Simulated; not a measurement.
BiPt:

```
CELL_PARAMETERS angstrom
4.31500 0.00000 0.00000
-2.15750 3.73690 0.00000
0.00000 0.00000 5.49000
ATOMIC_POSITIONS crystal
Bi 0.66667 0.33333 0.75000
Bi 0.33333 0.66667 0.25000
Pt 0.00000 0.00000 0.50000
Pt 0.00000 0.00000 0.00000
```

Base run:

| Property | Result |
| --- | --- |
| Program | unnamed code |
| Functional | r2SCAN |
| Potentials or basis | all-electron LAPW, scalar-relativistic |
| Cutoff | 257 eV (chosen from the basis error) |
| Basis error allowed | 0.002 eV/atom |
| k mesh | 7 × 7 × 5 |
| Occupations | fermi-dirac, width 0.05 eV |
| Spin | no spin polarisation |

Its results: pressure 5.1 GPa.

Q: The run is repeated on the same cell with these changes: functional from r2SCAN to LDA. What comes out?

A: Pressure -0.2 GPa.

Timing: of two timed runs behind this (inputs of 4 atoms), the shorter took 84 s of wall time and the longer 1.8 min, on 2 threads of Intel Xeon at 2.5 GHz (Skylake/Cascade Lake). The hosts were shared with other jobs. The program was a development build.
